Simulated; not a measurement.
**Sensitivity of the gradients in Y₄Sb₃ to the input**

This input was run with an electronic-structure code:

```yaml
crystal:
  lattice:
    - [-4.6018433629, 4.6018433629, 4.6018433629]
    - [4.6018433629, -4.6018433629, 4.6018433629]
    - [4.6018433629, 4.6018433629, -4.6018433629]
  atoms:
    - { symbol: "Y", position: [0.14362452, 0.5, 0.0] }
    - { symbol: "Y", position: [0.35637548, 0.35637548, 0.35637548] }
    - { symbol: "Y", position: [0.64362452, 0.5, 0.0] }
    - { symbol: "Y", position: [0.5, 0.0, 0.64362452] }
    - { symbol: "Y", position: [0.5, 0.0, 0.14362452] }
    - { symbol: "Y", position: [0.0, 0.64362452, 0.5] }
    - { symbol: "Y", position: [0.85637548, 0.85637548, 0.85637548] }
    - { symbol: "Y", position: [0.0, 0.14362452, 0.5] }
    - { symbol: Sb, position: [0.25, 0.125, 0.875] }
    - { symbol: Sb, position: [0.125, 0.875, 0.25] }
    - { symbol: Sb, position: [0.75, 0.375, 0.625] }
    - { symbol: Sb, position: [0.875, 0.25, 0.125] }
    - { symbol: Sb, position: [0.625, 0.75, 0.375] }
    - { symbol: Sb, position: [0.375, 0.625, 0.75] }
kpoints:
  mp_grid: { grid: [5, 5, 5] }
scf:
  occupations: { method: fermi_dirac, width: 0.05 }
  lower_state_search: light
  eigensolver: { kind: davidson }
hamiltonian:
  xc: pbe
  pseudopotentials: { kind: paw }
output:
  forces: true
  stress: true
  populations: true
  efg: { quadrupole_moments_barn: { Sb: -0.543 }, contact_densities: true }
basis:
  ecutwfc: "33.1 Ry"
```

It converged. Of its output the block on the nuclei alone is shown, without the SCF iterations, energies, forces and stress (one atom of each set):

```
--- PAW observables at the nuclei: V_zz in 10²¹ V/m², potentials from the cell's mean, atoms counted from 1 ---
  atom   1  Y  V_zz =    -0.689086   η = 0.0000   by run symmetry: allowed
            electrostatic potential = -5716.774001 V   contact ρ = 443888.824590 e/Å³
  atom   9  Sb V_zz =    +8.551707   η = 0.0000   by run symmetry: allowed   C_q = -112.2812 MHz
            electrostatic potential = -8411.460562 V   contact ρ = 1350048.799972 e/Å³
```

(1) Can these gradients be trusted, and how do they compare with a run on standard settings?

Results:

(1) They agree with the standard run. Against the standard input the change is `scf.lower_state_search`: not typed → light; `scf.eigensolver.kind`: not typed → davidson; `basis.ecutwfc`: not typed → 33.1 Ry. A site carries the number of its first atom; V_zz in 10²¹ V/m².

```tsv
site	atom	V_zz standard	η standard	V_zz here	η here
Y	1	-0.69	0.00	-0.69	0.00
Sb	9	8.55	0.00	8.55	0.00
```

All printed values agree. SCF iterations: 6 and 6.

On the reference run: With no gap above 0.1 eV, as in a metal, the gradients can converge slowly in k. Without spin–orbit coupling (the program notes it for Sb and Y) the gradients can shift by some per cent, and by up to a factor of two, as the program warns. With these PAW files V_zz is typically within 2 to 3 % of all-electron values, but misses above 10 % occur on Sb.

Of two timed runs behind this (inputs of 14 atoms), the shorter took 60 s of wall time and the longer 80 s, on one thread of Arm Neoverse V2. Launch command: `dft run input.yaml --threads 1 --pin off --max-ram 2560MiB --backend cpu --events-out ev --progress --plain --runs-dir out`. The hosts were shared with other jobs. The program was a development build.
